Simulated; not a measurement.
How much do the gradients of PH₃O₄ depend on the method?

Cell: a COD entry, its atoms then relaxed with PBE in this cell.

```cif
data_PH3O4
_symmetry_space_group_name_H-M 'P2_1/c'
_symmetry_Int_Tables_number 14
_cell_length_a 5.7572
_cell_length_b 4.8310
_cell_length_c 11.5740
_cell_angle_alpha 90.000
_cell_angle_beta 95.274
_cell_angle_gamma 90.000
loop_
_atom_site_label
_atom_site_type_symbol
_atom_site_symmetry_multiplicity
_atom_site_Wyckoff_symbol
_atom_site_fract_x
_atom_site_fract_y
_atom_site_fract_z
H1 H 4 e 0.4829 0.6351 0.1772
H5 H 4 e 0.8649 0.4912 0.1716
H9 H 4 e 0.2781 0.9302 0.0532
P P 4 e 0.2093 0.3130 0.1420
O17 O 4 e 0.2828 0.1854 0.2598
O21 O 4 e 0.3256 0.6042 0.1281
O25 O 4 e 0.9406 0.3529 0.1196
O29 O 4 e 0.2806 0.1322 0.0381
```

One atom of each set is listed.

First run. All values are calculated (DFT, PBE, plane waves and PAW, scalar-relativistic, 420 eV cutoff, Γ-centred 4×4×2 k-points, Fermi–Dirac smearing 0.02 eV), not measured.

| site | V_zz (10²¹ V/m²) | η |
| --- | --- | --- |
| H1 | 2.00 | 0.14 |
| H5 | 2.28 | 0.14 |
| H9 | 3.29 | 0.09 |
| P | -1.50 | 0.71 |
| O17 | 9.09 | 0.44 |
| O21 | 11.22 | 0.88 |
| O25 | 11.58 | 0.74 |
| O29 | 12.62 | 0.79 |

Second run. The same atoms and settings, except that the functional is r2SCAN and the cutoff is 500 eV.

Task: Given the first result, estimate the second.

Result: 

```json
{"site": "H1", "V_zz": "1.89", "η": "0.15", "change of V_zz": "-0.11"}
{"site": "H5", "V_zz": "2.17", "η": "0.15", "change of V_zz": "-0.11"}
{"site": "H9", "V_zz": "3.19", "η": "0.09", "change of V_zz": "-0.10"}
{"site": "P", "V_zz": "-1.60", "η": "0.66", "change of V_zz": "-0.10"}
{"site": "O17", "V_zz": "9.21", "η": "0.42", "change of V_zz": "+0.12"}
{"site": "O21", "V_zz": "11.41", "η": "0.88", "change of V_zz": "+0.19"}
{"site": "O25", "V_zz": "11.76", "η": "0.75", "change of V_zz": "+0.18"}
{"site": "O29", "V_zz": "12.83", "η": "0.81", "change of V_zz": "+0.21"}
```

The largest change of V_zz is on O29, from 12.62 to 12.83. In per cent, |V_zz| changes by -6 to -3 on H, +7 on P, +1 to +2 on O (all sites that start above 0.5).

For the second run: The largest force is 0.7 eV/Å, so the atoms aren't at the calculated equilibrium and relaxing them would move these values.

Run times: of two timed runs behind this (inputs of 32 atoms), the shorter took 99 s of wall time and the longer 2.8 min, on one thread of Arm Neoverse V2. Launch command: `dft run input.yaml --threads 1 --pin off --max-ram 3072MiB --backend cpu --events-out ev --progress --plain --runs-dir out`. The hosts were shared, so the times are rough. The program was a development build.
